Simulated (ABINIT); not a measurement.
The system is BaF2 (Frankdicksonite).

```
Ba F
1.0
     0.00000    3.10005    3.10005
     3.10005    0.00000    3.10005
     3.10005    3.10005    0.00000
Ba F
1 2
Direct
  0.00000 0.00000 0.00000
  0.75000 0.75000 0.75000
  0.25000 0.25000 0.25000
```

Base run:

```yaml
Program: ABINIT 10.8.3 (patched build)
Functional: PBEsol
Potentials_or_basis: PseudoDojo NC SR PBEsol v0.4.1 standard
Cutoff: 1143 eV
k_mesh: 8 × 8 × 8
Occupations: fermi-dirac, width 0.05 eV
Spin: no spin polarisation
```

Its results: band gap on the k mesh 6.68 eV, indirect (least direct gap 6.77 eV); pressure -1.3 GPa.

Problem. After a change of settings the same cell gave: band gap on the k mesh 6.64 eV, indirect (least direct gap 6.72 eV); pressure -0.9 GPa. Which change was it?
A. functional from PBEsol to rPW86PBE; potentials or basis from PseudoDojo NC SR PBEsol v0.4.1 standard to JTH PAW PBE v2.0; cutoff from 1143 eV to 626 eV
B. potentials or basis from PseudoDojo NC SR PBEsol v0.4.1 standard to JTH PAW PBE v2.0; cutoff from 1143 eV to 626 eV; k mesh from 8 × 8 × 8 to 10 × 10 × 10
C. functional from PBEsol to BP86; potentials or basis from PseudoDojo NC SR PBEsol v0.4.1 standard to JTH PAW PBE v2.0; cutoff from 1143 eV to 626 eV
D. functional from PBEsol to AM05; potentials or basis from PseudoDojo NC SR PBEsol v0.4.1 standard to JTH PAW PBE v2.0; cutoff from 1143 eV to 626 eV

Solution. B.

Caveats: spin-orbit coupling is left out, which moves the levels of the heavy elements; this release of the barium file is off (some runs); this set's barium file shifts pressures by 1.5 GPa and gaps by 0.1 eV against other sets (some runs); the PAW data sets were made with another functional, which shifts forces and pressure a little (some runs).

Cost: 6 timed runs behind this (inputs of 3 atoms) needed 54 s to 3.9 min of wall time each (median 98 s), on one thread of Arm Neoverse V2. Among them: PBEsol single point, 54 s; rPW86PBE band structure, 81 s; AM05 band structure, 90 s; BP86 band structure, 2 min; PBEsol band structure, 3.9 min. Launch command: `abinit run.abi > log 2>&1`. Each time covers all that its run computed. The hosts were shared with other jobs, which can slow a run.
